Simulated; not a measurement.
GeSe: a run of the program with trial settings.

```yaml
crystal:
  lattice:
    - [0.0, 2.8084536552, 2.8084536552]
    - [2.8084536552, 0.0, 2.8084536552]
    - [2.8084536552, 2.8084536552, 0.0]
  atoms:
    - { symbol: Ge, position: [0.0, 0.0, 0.0] }
    - { symbol: Se, position: [0.5, 0.5, 0.5] }
basis:
  ecutwfc: 500
kpoints:
  mp_grid: { grid: [8, 8, 8] }
hamiltonian:
  xc: r2scan
scf:
  occupations: { method: gaussian, width: 0.1 }
output:
  forces: true
  stress: true
  eigenvalues: true
```

Command:

```bash
dft run input.yaml --threads 1 --pin off --max-ram 1331MiB --backend cpu --events-out ev --progress --plain --runs-dir out
```

Output, shortened (HF is the Harris–Foulkes energy, dr2 the density residual in eV):

```text
Pseudopotential: Ge, paw, valence charge 14, recommended cutoff 500 eV (meta_gga)
Pseudopotential: Se, paw, valence charge 16, recommended cutoff 500 eV (meta_gga)
Crystal: 2 atoms, lattice volume = 44.303 Å³
Basis set: ecut = 500 eV, 1139 PW (Γ), exchange–correlation on 120×120×120 points (64 copies of the dense FFT grid, shifted against one another)
Bands: 19, of which v1, the nominal top of the filled ones, is band 15 counted from 1 (14 counted from 0)
Symmetry: 48 space group operations
Space group: Fm-3m (ITA 225), of the structure as read, at distance tolerance 3.5e-5 Å
k-points: 29 of 512
PAW frozen core: Ge, regenerated for the run's functional (the file was generated under x = pbe(κ = 0.804, μ = 0.2195), c = pbe(β = 0.0667))
PAW frozen core: Se, regenerated for the run's functional (the file was generated under x = pbe(κ = 0.804, μ = 0.2195), c = pbe(β = 0.0667))
Initial density: superposition of atomic densities, corrected by the library's trained network
SCF iter   1: HF=-9781.295663 eV  Δρ=5.39e-3  dr2=1.35e-2  dr2_τ=2.04e-3
SCF iter   2: HF=-9781.305280 eV  Δρ=2.73e-3  dr2=4.94e-3  dr2_τ=5.58e-5
SCF iter   3: HF=-9781.304933 eV  Δρ=1.38e-3  dr2=1.26e-3  dr2_τ=1.14e-5
SCF iter   4: HF=-9781.304874 eV  Δρ=3.48e-4  dr2=3.32e-5  dr2_τ=8.11e-7
SCF iter   5: HF=-9781.304892 eV  Δρ=1.08e-4  dr2=6.33e-6  dr2_τ=1.11e-7
SCF iter   6: HF=-9781.304890 eV  Δρ=4.55e-5  dr2=1.02e-6  dr2_τ=2.30e-8
SCF iter   7: HF=-9781.304890 eV  Δρ=1.37e-5  dr2=1.44e-7  dr2_τ=4.63e-9
SCF iter   8: F=-9781.304890 eV  HF=-9781.304890 eV  Δρ=2.88e-6  dr2=3.74e-9  dr2_τ=4.27e-11
SCF 1 converged in 8 iterations: F = -9781.304890 eV  dr2 = 3.74e-9
SCF converged after 8 iterations
Free energy (F): -9781.304890 eV
E sigma→0 (E₀):  -9781.304450 eV
Entropy (-TS):   -0.000879 eV (-0.440 meV/atom)
Fermi energy:    9.829240 eV
--- Forces (eV/Å), atoms counted from 1 ---
  atom   1  Ge    -0.00000000     0.00000000     0.00000000
  atom   2  Se     0.00000000    -0.00000000    -0.00000000
--- Stress (GPa, compression-positive) ---
        0.141295       0.000000       0.000000
        0.000000       0.141295      -0.000000
        0.000000       0.000000       0.141295
  P = ⅓ Tr σ = 0.1413 GPa (1.413 kbar)
```

Time: 6.5 s on 1 thread of Arm Neoverse N1, with other jobs on the host, peak memory 0.44 GiB.

The inputs are trials, many of them unsound on purpose. Their numbers show the effect of the settings and aren't properties of the material.